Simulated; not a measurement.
The system is FeO2.

```
Fe O
1.0
     1.49585    0.86363    4.92114
    -1.49585    0.86363    4.92114
     0.00000   -1.72726    4.92114
Fe O
1 2
Cartesian
  0.0000 0.0000 7.3817
  0.0000 0.0000 3.4264
  0.0000 0.0000 11.3371
```

The cell comes from a database or a generator and needn't be the stable form of this composition.

Base run:

| Quantity | Value |
| --- | --- |
| Program | unnamed code |
| Functional | PBEsol |
| Potentials or basis | built-in PAW |
| Cutoff | 420 eV (not typed: the program's choice for these potentials) |
| k mesh | 9 × 9 × 9 |
| Occupations | fermi-dirac, width 0.05 eV |
| Spin | collinear spin, ferromagnetic start |
| Starting moments | [0.8, 0.0, 0.0] μB |
| Fixed moment | 0.8 μB |

Its results: pressure -27.5 GPa; site moments Fe +0.72; O +0.01 μB; largest force 1.988 eV/Å.

Q: After a change of settings the same cell gave: pressure -12.7 GPa; site moments Fe +3.04; O +0.21 μB; largest force 0.980 eV/Å. Which change was it?
A. fixed moment from 0.8 μB to 3 μB; moments at the start from [0.8, 0.0, 0.0] to [3.0, 0.0, 0.0]
B. fixed moment from 0.8 μB to 1.5 μB; moments at the start from [0.8, 0.0, 0.0] to [1.5, 0.0, 0.0]
C. fixed moment from 0.8 μB to 4.5 μB; moments at the start from [0.8, 0.0, 0.0] to [4.5, 0.0, 0.0]
D. fixed moment from 0.8 μB to 3.8 μB; moments at the start from [0.8, 0.0, 0.0] to [3.8, 0.0, 0.0]

A: D.

Caveats: the total moment is fixed, so each spin has its own Fermi level; a cell with one magnetic atom can't hold antiferromagnetic order, which such compounds often take; the PAW data sets come from PBE, with cores solved anew for the run's functional, which leaves a small shift of forces and pressure; the thresholds are loose for stress; forces of over 1 eV/Å show positions far from the minimum, so gaps and moduli don't describe the material at rest (some runs).

Cost: 7 timed runs behind this (PBEsol single point; inputs of 3 atoms) took 11 to 17 s of wall time each (median 13 s), on 2 threads of Intel Xeon at 2.5 GHz (Skylake/Cascade Lake). Launch command: `dft run input.yaml --threads 2 --pin off --max-ram 5632MiB --backend cpu --events-out ev --progress --plain --runs-dir out`. The hosts were shared, so the times are rough. The program was a development build.
